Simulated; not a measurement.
# CrB: course of a relaxation

All numbers below come from DFT r2SCAN, scalar-relativistic, plane waves, PAW. Settings: 500 eV cutoff, 12×6×12 k-mesh, Gaussian smearing of 0.10 eV, no spin polarisation.

What was changed: uniaxial strain along c, with a, b and atoms relaxed: -2.0 %.

Command:

```bash
dft run input.yaml --threads 1 --pin off --max-ram 2560MiB --backend cpu --events-out ev --progress --plain --runs-dir out
```

Input:

```yaml
crystal:
  lattice:
    - [2.9184525436, 0.0, 0.0]
    - [0.0, 7.8342216266, 0.0]
    - [0.0, 0.0, 2.8430399718]
  atoms:
    - { symbol: Cr, position: [0.0, 0.1452781762, 0.25] }
    - { symbol: Cr, position: [0.5, 0.3547218238, 0.75] }
    - { symbol: Cr, position: [0.5, 0.6452781762, 0.25] }
    - { symbol: Cr, position: [0.0, 0.8547218238, 0.75] }
    - { symbol: B, position: [0.0, 0.4349700496, 0.25] }
    - { symbol: B, position: [0.5, 0.0650299504, 0.75] }
    - { symbol: B, position: [0.5, 0.9349700496, 0.25] }
    - { symbol: B, position: [0.0, 0.5650299504, 0.75] }
basis:
  ecutwfc: 500
kpoints:
  mp_grid: { grid: [12, 6, 12] }
hamiltonian:
  xc: r2scan
scf:
  occupations: { method: gaussian, width: 0.1 }
output:
  forces: true
  stress: true
  eigenvalues: true
relax:
  adjacent_minimum: "off"
  f_tol: 0.008
  max_steps: 40
  cell: { stress_tol: 0.015, fix: [c, angles] }
```

F is the free energy. Steps run on the plane waves of an earlier cell, but the last one, and at times one on the way, on a freshly chosen basis, so a repeated geometry can differ a little in energy. The held parts of the cell keep their stress, so P needn't end at zero.

Steps:

| step | F − F(1) (eV) | largest force component (eV/Å) | V (Å³/atom) | P (GPa) |
| --- | --- | --- | --- | --- |
| 1 | 0.0000 | 0.076 | 8.125 | 3.64 |
| 2 | -0.0005 | 0.052 | 8.120 | 3.84 |
| 3 | -0.0008 | 0.003 | 8.119 | 3.86 |
| 4 | -0.0008 | 0.000 | 8.119 | 3.88 |
| 5 | -0.0008 | 0.000 | 8.119 | 3.88 |

Relaxed structure:

```yaml
crystal:
  lattice:
    - [2.91967, 0.00000, 0.00000]
    - [0.00000, 7.82464, 0.00000]
    - [0.00000, 0.00000, 2.84304]
  atoms:
    - { symbol: Cr, position: [0.00000, 0.14510, 0.25000] }
    - { symbol: Cr, position: [0.50000, 0.35490, 0.75000] }
    - { symbol: Cr, position: [0.50000, 0.64510, 0.25000] }
    - { symbol: Cr, position: [0.00000, 0.85490, 0.75000] }
    - { symbol: B, position: [0.00000, 0.43442, 0.25000] }
    - { symbol: B, position: [0.50000, 0.06558, 0.75000] }
    - { symbol: B, position: [0.50000, 0.93442, 0.25000] }
    - { symbol: B, position: [0.00000, 0.56558, 0.75000] }
```

Symmetry: Cmcm, No. 63, orthorhombic system. The conventional cell has a = 2.920 Å, b = 7.825 Å, c = 2.843 Å, α = 90.00°, β = 90.00°, γ = 90.00°. Around Cr (site symmetry m2m) lie 7 B at 2.13 to 2.26 Å. B (site symmetry m2m) is surrounded by 2 B at 1.75 Å.

The run converged. It took 5.7 min on 1 thread of Arm Neoverse V1, on a shared host, peak memory 0.88 GiB.